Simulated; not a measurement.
Crystal: NiI2.

```xyz
3
Lattice="1.9460 1.1235 6.5447 -1.9460 1.1235 6.5447 0.0000 -2.2470 6.5447" Properties=species:S:1:pos:R:3 pbc="T T T"
I     0.0000    0.0000   14.7255
I     0.0000    0.0000    4.9085
Ni    0.0000    0.0000    0.0000
```

Base run:

* Program: an electronic-structure code
* Functional: PBEsol
* Potentials or basis: built-in PAW
* Cutoff: 420 eV (not typed: the program's choice for these potentials)
* k mesh: 8 × 8 × 8
* Occupations: fermi-dirac, width 0.05 eV
* Spin: collinear spin, ferromagnetic start
* Starting moments: [0.0, 0.0, 1.0] μB
* Hubbard terms: Ni d U = 5 eV

Its results: band gap on the k mesh 0.69 eV, indirect (least direct gap 1.07 eV); pressure -1.6 GPa; net moment 2.00 μB per cell; site moments I +0.17; Ni +1.46 μB; largest force 0.758 eV/Å.

Q: After a change of settings the same cell gave: band gap on the k mesh 0.20 eV, indirect (least direct gap 0.60 eV); pressure -2.7 GPa; net moment 1.99 μB per cell; site moments I +0.21; Ni +1.33 μB; largest force 0.923 eV/Å. Which change was it?
A. hubbard terms from Ni d U = 5 eV to Ni d U = 2 eV
B. hubbard terms from Ni d U = 5 eV to none; hubbard projectors from ortho-atomic (the default) to none
C. hubbard terms from Ni d U = 5 eV to Ni d U = 6 eV

A: A.

Caveats: the magnetic or orbital state may not be the lowest; spin-orbit coupling is left out, which moves the levels of the heavy elements; the PAW data sets come from PBE, with cores solved anew for the run's functional, which leaves a small shift of forces and pressure; the density of states is complete only up to the lowest level of the last band computed.

Timing: 8 timed runs behind this (inputs of 3 atoms) needed 39 to 99 s of wall time each (median 47 s), on 2 threads of Arm Neoverse V1. Launch command: `dft run input.yaml --threads 2 --pin off --max-ram 5632MiB --backend cpu --events-out ev --progress --plain --runs-dir out`. The hosts were shared, and the program was a development build.
